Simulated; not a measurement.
# PIr2: biaxial strain in the a-b plane

An exercise on one series of results from a longer session: the logs are not shown, and one member is left open.

Program: an electronic-structure code. Level of theory: DFT PBEsol, scalar-relativistic, plane waves, PAW. These are calculated values, not measurements.

2 further runs of the same task are left out: 2 set aside as unsound or not needed.

**Starting point**

It takes space group Fm-3m (No. 225, cubic). Conventional cell: a = 5.533 Å, b = 5.533 Å, c = 5.533 Å, α = 90.00°, β = 90.00°, γ = 90.00°. P (site symmetry m-3m) is surrounded by 8 Ir at 2.40 Å. Around Ir (site symmetry -43m) lie 4 P at 2.40 Å.

As a file:

```cif
data_structure
_symmetry_space_group_name_H-M 'Fm-3m'
_symmetry_Int_Tables_number 225
_cell_length_a 5.5327
_cell_length_b 5.5327
_cell_length_c 5.5327
_cell_angle_alpha 90.000
_cell_angle_beta 90.000
_cell_angle_gamma 90.000
_cell_volume 169.36
loop_
_atom_site_label
_atom_site_type_symbol
_atom_site_symmetry_multiplicity
_atom_site_Wyckoff_symbol
_atom_site_fract_x
_atom_site_fract_y
_atom_site_fract_z
_atom_site_occupancy
P1 P 4 a 0.00000 0.00000 0.00000 1
Ir1 Ir 8 c 0.75000 0.75000 0.25000 1
```

The unstrained cell comes from an earlier run at this level (6 atoms, E(σ→0) -48678.8382 eV, gap none (metal)).

Set-up of the first run:

input.yaml

```yaml
crystal:
  lattice:
    - [2.7248469072, 2.7248469072, 0.0]
    - [-2.7248469072, 2.7248469072, 0.0]
    - [0.0, 0.0, 5.5824782323]
  atoms:
    - { symbol: P, position: [0.0, 0.0, 0.0] }
    - { symbol: P, position: [0.5, 0.5, 0.5] }
    - { symbol: Ir, position: [0.0, 0.5, 0.75] }
    - { symbol: Ir, position: [0.5, 0.0, 0.75] }
    - { symbol: Ir, position: [0.5, 0.0, 0.25] }
    - { symbol: Ir, position: [0.0, 0.5, 0.25] }
basis:
  ecutwfc: 420
kpoints:
  mp_grid: { grid: [10, 10, 6] }
hamiltonian:
  xc: pbesol
scf:
  occupations: { method: gaussian, width: 0.1 }
output:
  forces: true
  stress: true
  eigenvalues: true
relax:
  adjacent_minimum: "off"
  f_tol: 0.008
  max_steps: 40
  cell: { stress_tol: 0.015, fix: [a, b, gamma] }
```

The run is started by

```console
dft run input.yaml --threads 1 --pin off --max-ram 2560MiB --backend cpu --events-out ev --progress --plain --runs-dir out
```

Among the steps run: The cell strained by -1.5 %; At +1.5 %; Strain -3.0 %; Strain +3.0 %; At -4.5 %; The cell strained by +4.5 %.

One of the session's tables, all rows but one given; the rest of the session is left out.

Lengths are those of the vectors of the cell that was run; stresses in GPa:

```
strain (%)  ΔE (meV/atom)  a (Å)  b (Å)  c (Å)
      -4.5          142.0  3.736  3.736  5.684
      -3.0              ?      ?      ?      ?
      -1.5           15.5  3.854  3.854  5.572
      +0.0            0.0  3.912  3.912  5.533
      +1.5           12.3  3.971  3.971  5.493
      +3.0           49.3  4.030  4.030  5.463
      +4.5          107.9  4.088  4.088  5.435
```

Estimate the missing values for strain (%) = -3.0.

Worked estimate for «ΔE (meV/atom)». A straight line through the neighbours (-4.5, 142.0) and (-1.5, 15.5) gives 142.0 + (15.5 − 142.0) × (-3.0 + 4.5) / (-1.5 + 4.5) = 78.8; a parabola fitted to 3 rows on both sides gives 62.8.

**Answer.** ΔE (meV/atom): 61.6; a (Å): 3.795; b (Å): 3.795; c (Å): 5.624. In «ΔE (meV/atom)» the line misses by +17.2 and the parabola by +1.2.

ΔE is over the unstrained cell. Stress in GPa, positive in compression, on the Cartesian axes of the input. 

Wall-clock times with 6 atoms in the input, where recorded: PBEsol single point, 7.6 s on one thread of Intel Xeon 6975P-C (Granite Rapids); PBEsol cell relaxation (6 runs), 1.9 to 3.1 min each on one thread of Arm Neoverse N1. This isn't a like-for-like benchmark. The hosts were shared, and the program was a development build.
